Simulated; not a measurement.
**Calculated 139La nuclear quadrupole resonance for NaLaSiO4**

Cell: a computed structure from the Materials Project (it need not be an observed phase), atoms as given.

Space group Pnma (No. 62); a = 7.1463, b = 5.5042, c = 9.6105 Å.

```
site  Wyckoff  site symmetry       x       y       z
  Na       4c            .m.  0.1687  0.2500  0.4201
  La       4c            .m.  0.4911  0.2500  0.6934
  Si       4c            .m.  0.2342  0.2500  0.0810
 O13       8d              1  0.3050  0.4963  0.1609
 O21       4c            .m.  0.0028  0.2500  0.0763
 O25       4c            .m.  0.8106  0.2500  0.5815
```

One atom of each set is listed.

Computed with an electronic-structure code: DFT, r2SCAN, plane waves and PAW, scalar-relativistic, 500 eV cutoff, Γ-centred 3×4×2 k-points, Fermi–Dirac smearing 0.02 eV.

139La: I = 7/2, Q = 206.0 mb (year-2017 value). Static lattice, zero field.

Question: Predict the zero-field 139La lines of each site.

Answer: For I = 7/2 and η = 0 the lines are |C_Q|/14 times 1, 2 and 3; η shifts the lowest up most. At large η the states mix, and weaker lines appear at sums of the main ones; lines under 5 % of the strongest are left out.

```
site  atoms  V_zz (10²¹ V/m²)  C_Q (MHz)     η  line frequencies (MHz)
  La      4             16.18       80.6  0.71  10.5, 12.0, 16.4, 22.4
```

The largest force is 0.6 eV/Å, so the atoms aren't at the calculated equilibrium and relaxing them would move these values. Without spin–orbit coupling (the program notes it for La) the gradients can shift by some per cent, and by up to a factor of two, as the program warns.

Time and hardware: the run behind this (28 atoms in its input) needed 2.4 min on one thread of Arm Neoverse V1. Launch command: `dft run input.yaml --threads 1 --pin off --max-ram 2560MiB --backend cpu --events-out ev --progress --plain --runs-dir out`. The host was shared, and the program was a development build.
